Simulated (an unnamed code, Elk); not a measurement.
## Do two all-electron codes agree on Ir?

```
Ir
1.0
     0.00000    1.91970    1.91970
     1.91970    0.00000    1.91970
     1.91970    1.91970    0.00000
Ir
1
Direct
  0.00000 0.00000 0.00000
```

The geometry is COD entry 9008470, unchecked; take it as a test cell.

No spin–orbit coupling, which matters for the heavy atoms here.

All numbers are computed: DFT, PBE, all-electron LAPW, scalar-relativistic (unnamed code); DFT, PBE, all-electron APW+lo, Dirac cores, scalar-relativistic bands (Elk 11.2.3 with local patches).

For LAPW: a Γ-centred 15×15×15 k mesh, Fermi–Dirac smearing of 0.05 eV, basis error target 0.5 meV/atom, no spin polarisation. Elk uses a Γ-centred 15×15×15 k mesh, Fermi–Dirac smearing of 0.0816 eV, R·Kmax = 8 on the mean sphere radius, lmax = 10.

Levels are in eV from the Fermi level of each run, named by the unnamed code's filling and matched by band index.

Problem. Give the gap or its absence and band levels at some symmetry points as each program finds them.

Solution. Gap: none: with an odd electron count and no spin polarisation the bands can't all be full, a metal in this set-up (spin order or a larger cell could open a gap).
```json
{"quantity": "highest filled level at X (0.500, 0.000, 0.500)", "unnamed code": "-7.398", "Elk": "-7.385", "difference": "+0.013"}
{"quantity": "lowest empty level at X (0.500, 0.000, 0.500)", "unnamed code": "0.823", "Elk": "0.851", "difference": "+0.028"}
{"quantity": "third empty level at X (0.500, 0.000, 0.500)", "unnamed code": "1.439", "Elk": "1.467", "difference": "+0.028"}
{"quantity": "third level below zero at L (0.500, 0.500, 0.500)", "unnamed code": "-4.046", "Elk": "-4.032", "difference": "+0.014"}
{"quantity": "highest filled level at L (0.500, 0.500, 0.500)", "unnamed code": "-0.826", "Elk": "-0.818", "difference": "+0.008"}
{"quantity": "lowest empty level at L (0.500, 0.500, 0.500)", "unnamed code": "0.856", "Elk": "0.878", "difference": "+0.022"}
{"quantity": "third empty level at L (0.500, 0.500, 0.500)", "unnamed code": "7.234", "Elk": "7.260", "difference": "+0.026"}
{"quantity": "third level below zero at Γ (0.000, 0.000, 0.000)", "unnamed code": "-3.939", "Elk": "-3.923", "difference": "+0.016"}
{"quantity": "highest filled level at Γ (0.000, 0.000, 0.000)", "unnamed code": "-1.247", "Elk": "-1.212", "difference": "+0.035"}
```

Problem. How closely do the listed levels (all under 8 eV) agree, and where least?

Solution. On average within 21 meV; the largest difference is 35 meV, for the highest filled level at Γ (0.000, 0.000, 0.000). Mesh, smearing or basis can differ between the runs, so the differences give a measure of numerical error and don't rank the programs.

Wall times: unnamed code, 21 s on one thread (processor not recorded). Some hosts were shared, so the times are rough. The unnamed code was a development build.
